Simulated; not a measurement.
Something may be wrong with this calculation of CaCo2As2.

File input.yaml:

```yaml
crystal:
  lattice:
    - [-2.0043614094, 2.0043614094, 5.0470084001]
    - [2.0043614094, -2.0043614094, 5.0470084001]
    - [2.0043614094, 2.0043614094, -5.0470084001]
  atoms:
    - { symbol: As, position: [0.63651616, 0.63651616, 0.0] }
    - { symbol: As, position: [0.36348384, 0.36348384, 0.0] }
    - { symbol: Co, position: [0.25, 0.75, 0.5], spin: 2.0 }
    - { symbol: Co, position: [0.75, 0.25, 0.5], spin: 2.0 }
    - { symbol: Ca, position: [0.0, 0.0, 0.0] }
hamiltonian:
  xc: r2scan
  pseudopotentials: { kind: paw }
  hubbard: { sites: [{ species: Co, l: d, u_eff: -5.0 }] }
magnetization:
  spin_polarized: true
kpoints:
  mp_grid: { grid: [9, 9, 9] }
  band_path:
    path:
      - [[0.0, 0.0, 0.0], [-0.5, 0.5, 0.0], [-0.5, 0.5, -0.0788594991], [-0.2894297496, 0.2894297496, -0.2894297496], [0.0, 0.0, 0.0], [0.5, 0.5, -0.5], [0.2894297496, 0.7105702504, -0.7105702504], [0.0, 0.5, -0.5], [-0.25, 0.75, -0.25], [0.0788594991, 0.9211405009, -0.5], [0.5, 0.5, -0.5]]
      - [[-0.5, 0.5, 0.0], [-0.25, 0.75, -0.25]]
    npoints: 14
scf:
  occupations: { method: fermi_dirac, width: 0.05 }
  n_extra_bands: 12
  max_iter: 100
output:
  forces: true
  stress: true
  eigenvalues: true
  fatbands: false
```

Potentials or basis: built-in PAW.

Command:

```console
$ dft run input.yaml --threads 2 --pin off --max-ram 5632MiB --backend cpu --events-out ev --progress --plain --runs-dir out
```

Output:

```text
Warning: RAYON_NUM_THREADS=2 ignored (pool sized by the plan → 2); use --threads N
basis.fft_grid_basis auto: the FFT boxes are laid along the combinations [[1, 0, 1], [0, 1, 1], [0, 0, 1]] of the cell's own vectors, 4.009, 4.009 and 5.789 Å long. The dense box has 30×30×45 points. Along the cell's own vectors, as sized, it would have 45×45×45, 2.25 times as many. Of the 16 symmetry operations that the crystal satisfies within crystal.symmetry.tolerance (time reversal apart; of a slab, those that keep its plane) the dense box along the cell's own vectors carries 16, and the one as laid loses 12 of those. basis.fft_grid_basis: typed keeps the cell's own vectors: state it where this run's energies or levels are differenced outside the engine with another run's, or held beside a run that keeps those vectors.
As: projections on atomic orbitals take those of the free atom [Ar] 3d10 4s2 4p3, of charge +0.00 (hamiltonian.pseudopotentials.projection_atoms); the dataset's partial waves leave at most 1.7e-6 of an orbital's norm unspanned inside its sphere
Co: projections on atomic orbitals take those of the free atom [Ne] 3s2 3p6 3d7 4s2, of charge +0.00 (hamiltonian.pseudopotentials.projection_atoms); the dataset's partial waves leave at most 1.4e-6 of an orbital's norm unspanned inside its sphere
Ca: projections on atomic orbitals take those of the free atom [Ne] 3s2 3p6 4s2, of charge +0.00 (hamiltonian.pseudopotentials.projection_atoms); the dataset's partial waves leave at most 2.9e-7 of an orbital's norm unspanned inside its sphere
[... 1 line left out ...]
Engine: dft, x86_64-unknown-linux-gnu
Pseudopotentials: kind: paw
Pseudopotential: As, paw, valence charge 15, recommended cutoff 500 eV (meta_gga), As.paw
Pseudopotential: Co, paw, valence charge 17, recommended cutoff 500 eV (meta_gga), Co.paw
Pseudopotential: Ca, paw, valence charge 10, recommended cutoff 500 eV (meta_gga), Ca.paw
[... 91 lines left out ...]
  E_core_change = -3.725893  (= ΣΔE_core)
  E_smearing   = -0.060427  (= −TS)
  E_closure    = 0.000000  (closes the sum)
  Σ components = -21824.519350   (vs F -21824.519350, Δ=0.00e0)
--- Forces (eV/Å), atoms counted from 1 ---
  atom   1  As     0.00000000     0.00000000    -0.15406958
  atom   2  As     0.00000000     0.00000000     0.15406958
  atom   3  Co     0.00000000     0.00000000     0.00000000
  atom   4  Co     0.00000000     0.00000000     0.00000000
  atom   5  Ca    -0.00000000     0.00000000     0.00000000
  max |Σ_I F_I| component: 2.78e-17 eV/Å
--- Stress (GPa, compression-positive) ---
       -0.355019      -0.000000       0.000000
       -0.000000      -0.355019       0.000000
        0.000000      -0.000000       4.229888
  P = ⅓ Tr σ = 1.1733 GPa (11.733 kbar)
[... 5 lines left out ...]
Occupation matrices written to <dir>
```

Q: What happened, and what is wrong with the input?

A: The calculation finished and met its thresholds. The input holds a flaw that was put in on purpose: an enormous or negative U (hamiltonian.hubbard = {"sites": [{"species": "Co", "l": "d", "u_eff": -5.0}]}). The program doesn't stop on it, so the numbers can't be trusted though the run ends normally.

Run time: the r2SCAN band structure behind this (5 atoms in its input) took 85 s on 2 threads of Intel Xeon Platinum 8488C (Sapphire Rapids), with a peak memory of 1.4 GiB. The host was shared, and the program was a development build.
